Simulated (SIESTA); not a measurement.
The system is Te2Pd (Merenskyite).

```
Te Pd
1.0
     4.03650    0.00000    0.00000
    -2.01825    3.49571    0.00000
     0.00000    0.00000    5.12620
Te Pd
2 1
Direct
  0.66667 0.33333 0.75000
  0.33333 0.66667 0.25000
  0.00000 0.00000 0.00000
```

```yaml
Program: SIESTA 5.4.2
Task: single point
Functional: PBE
Potentials_or_basis: PseudoDojo 0.4 standard (PBE files)
Basis: DZP (energy shift 0.003 Ry; two zetas on semicore shells)
Grid_cutoff: 800 Ry
Energy_shift: 0.003 Ry
k_mesh: 8 × 8 × 5
Occupations: fermi-dirac, width 0.05 eV
Spin: no spin polarisation
```

On this cell: pressure 9.8 GPa; largest force 1.422 eV/Å; band gap on the k mesh none (metal or under the smearing width).

The same run follows on a disturbed copy (atoms moved at random, drawn with an rms of 0.05 Å):

```xyz
3
Lattice="4.0365 0.0000 0.0000 -2.0183 3.4957 0.0000 0.0000 0.0000 5.1262" Properties=species:S:1:pos:R:3 pbc="T T T"
Te    2.0611    1.1693    3.8206
Te    0.0439    2.2903    1.3198
Pd   -0.0014   -0.0163    0.0462
```

Task: What does the disturbed cell give?

Result: The energy (extrapolated to zero smearing) moves by -18.1 meV/atom; pressure 8.3 GPa; largest force 1.289 eV/Å; band gap on the k mesh none (metal or under the smearing width).

Forces on the atoms (eV/Å):
```
Te  -0.254 -0.069 -0.872
Te  -0.305  0.121  1.247
Pd   0.558 -0.052 -0.375
```

Stress tensor (GPa, compression positive):
```
 8.16  0.14 -0.11
 0.14  9.11  0.56
-0.11  0.56  7.62
```

Caveats: the cell's inner coordinates are idealised or old, which leaves forces on the atoms; the basis of atomic orbitals isn't converged, which shifts pressures, moduli and gaps.

Of two timed runs behind this (PBE single point; inputs of 3 atoms), the shorter needed 67 s of wall time and the longer 68 s, on one thread of Arm Neoverse V1. Launch command: `siesta Te2Pd.fdf > Te2Pd.out 2>&1`. The hosts were shared with other jobs.
